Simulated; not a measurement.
ZnPt3: computed DOS

```cif
data_structure
_symmetry_space_group_name_H-M 'Pm-3m'
_symmetry_Int_Tables_number 221
_cell_length_a 3.8930
_cell_length_b 3.8930
_cell_length_c 3.8930
_cell_angle_alpha 90.000
_cell_angle_beta 90.000
_cell_angle_gamma 90.000
_cell_volume 59.00
loop_
_atom_site_label
_atom_site_type_symbol
_atom_site_symmetry_multiplicity
_atom_site_Wyckoff_symbol
_atom_site_fract_x
_atom_site_fract_y
_atom_site_fract_z
_atom_site_occupancy
Zn1 Zn 1 a 0.00000 0.00000 0.00000 1
Pt1 Pt 3 c 0.00000 0.50000 0.50000 1
```

The runs use the primitive cell with vectors (3.893, 0.000, 0.000), (0.000, 3.893, 0.000), (0.000, 0.000, 3.893) Å, to which the k mesh refers.

Symmetry: Pm-3m, No. 221, cubic system. The conventional cell has a = 3.893 Å, b = 3.893 Å, c = 3.893 Å, α = 90.00°, β = 90.00°, γ = 90.00°. Zn (site symmetry m-3m) is surrounded by 12 Pt at 2.75 Å. Around Pt (site symmetry 4/mmm) lie 4 Zn at 2.75 Å and 8 Pt at 2.75 Å.

The geometry is COD entry 1522607, unchecked; take it as a test cell.

Spin–orbit coupling is left out, though it moves levels of the heavy atoms by tenths of an eV or more.

Computed with DFT, PBEsol, all-electron LAPW, scalar-relativistic.

The runs use a Γ-centred 9×9×9 k mesh, Fermi–Dirac smearing of 0.03 eV, basis error target 1 meV/atom, no spin polarisation.

States per eV and cell, averaged over 0.4 eV, from -10.2 to 6.8 eV, with energies (bin centres) from the Fermi level; empty bins are left out. The partial columns, the largest 4 alone, are projections on Löwdin-orthogonalised atomic shells (those that the program's projection atoms carry: the occupied ones and, for some elements, an empty d or f shell; other empty shells have no column), summed over atoms of an element. Weights on diffuse s and p shells depend on that basis and aren't pure angular character.

| E (eV) | total | Pt 5d | Zn 3d | Pt 6s | Zn 4s |
| --- | --- | --- | --- | --- | --- |
| -10.1 | 0.04 | 0.00 | 0.00 | 0.03 | 0.01 |
| -9.7 | 0.18 | 0.00 | 0.00 | 0.13 | 0.04 |
| -9.3 | 0.28 | 0.00 | 0.00 | 0.20 | 0.06 |
| -8.9 | 0.37 | 0.01 | 0.00 | 0.27 | 0.08 |
| -8.5 | 0.48 | 0.02 | 0.01 | 0.33 | 0.10 |
| -8.1 | 0.64 | 0.05 | 0.04 | 0.42 | 0.12 |
| -7.7 | 1.13 | 0.14 | 0.17 | 0.62 | 0.18 |
| -7.3 | 4.51 | 0.94 | 2.52 | 0.84 | 0.19 |
| -6.9 | 15.53 | 2.22 | 12.51 | 0.55 | 0.21 |
| -6.5 | 7.49 | 1.12 | 5.78 | 0.26 | 0.30 |
| -6.1 | 3.79 | 1.92 | 0.88 | 0.48 | 0.48 |
| -5.7 | 1.37 | 0.75 | 0.29 | 0.28 | 0.04 |
| -5.3 | 5.51 | 4.13 | 0.71 | 0.55 | 0.04 |
| -4.9 | 6.84 | 5.70 | 0.66 | 0.35 | 0.04 |
| -4.5 | 4.95 | 4.26 | 0.38 | 0.19 | 0.03 |
| -4.1 | 5.16 | 4.51 | 0.21 | 0.27 | 0.04 |
| -3.7 | 5.93 | 5.36 | 0.12 | 0.23 | 0.04 |
| -3.3 | 5.49 | 4.87 | 0.11 | 0.24 | 0.04 |
| -2.9 | 3.27 | 2.85 | 0.06 | 0.18 | 0.02 |
| -2.5 | 3.20 | 2.84 | 0.05 | 0.17 | 0.02 |
| -2.1 | 4.58 | 4.22 | 0.09 | 0.18 | 0.01 |
| -1.7 | 7.53 | 7.06 | 0.15 | 0.18 | 0.02 |
| -1.3 | 6.56 | 6.11 | 0.09 | 0.23 | 0.02 |
| -0.9 | 4.70 | 4.10 | 0.06 | 0.33 | 0.03 |
| -0.5 | 2.69 | 2.34 | 0.01 | 0.15 | 0.10 |
| -0.1 | 3.73 | 2.73 | 0.03 | 0.27 | 0.37 |
| 0.3 | 2.77 | 2.24 | 0.01 | 0.18 | 0.20 |
| 0.7 | 1.19 | 0.77 | 0.01 | 0.10 | 0.15 |
| 1.1 | 0.30 | 0.13 | 0.00 | 0.03 | 0.04 |
| 1.5 | 0.30 | 0.13 | 0.00 | 0.03 | 0.00 |
| 1.9 | 0.91 | 0.37 | 0.00 | 0.21 | 0.01 |
| 2.3 | 1.76 | 0.66 | 0.00 | 0.56 | 0.06 |
| 2.7 | 1.55 | 0.44 | 0.00 | 0.45 | 0.11 |
| 3.1 | 1.25 | 0.27 | 0.00 | 0.34 | 0.11 |
| 3.5 | 1.12 | 0.19 | 0.00 | 0.32 | 0.12 |
| 3.9 | 0.96 | 0.13 | 0.00 | 0.29 | 0.13 |
| 4.3 | 0.89 | 0.10 | 0.00 | 0.29 | 0.13 |
| 4.7 | 1.29 | 0.15 | 0.00 | 0.40 | 0.31 |
| 5.1 | 1.05 | 0.11 | 0.00 | 0.34 | 0.15 |
| 5.5 | 1.35 | 0.12 | 0.00 | 0.42 | 0.13 |
| 5.9 | 1.53 | 0.10 | 0.00 | 0.40 | 0.16 |
| 6.3 | 1.44 | 0.08 | 0.00 | 0.32 | 0.13 |
| 6.7 | 1.30 | 0.07 | 0.00 | 0.27 | 0.11 |

Problem. Which of the resolved shells contributes most within 0.3 eV of the Fermi level?

Solution. Pt 5d, with 76 % of all states there; Zn 4s follows with 9 %.

Problem. Where is the centre of the filled Pt 5d states between -14 eV and the top of the filled states?

Solution. -3.22 eV from the Fermi level.

Run time: the run behind this (4 atoms in its input) took 2.7 min (wall time) on one thread of Arm Neoverse V2, with a peak memory of 0.67 GiB. The command was `dft run input.yaml --threads 1 --pin off --max-ram 4096MiB --backend cpu --events-out ev --progress --plain --runs-dir out`. The host was shared, so the time is rough. The program was a development build.
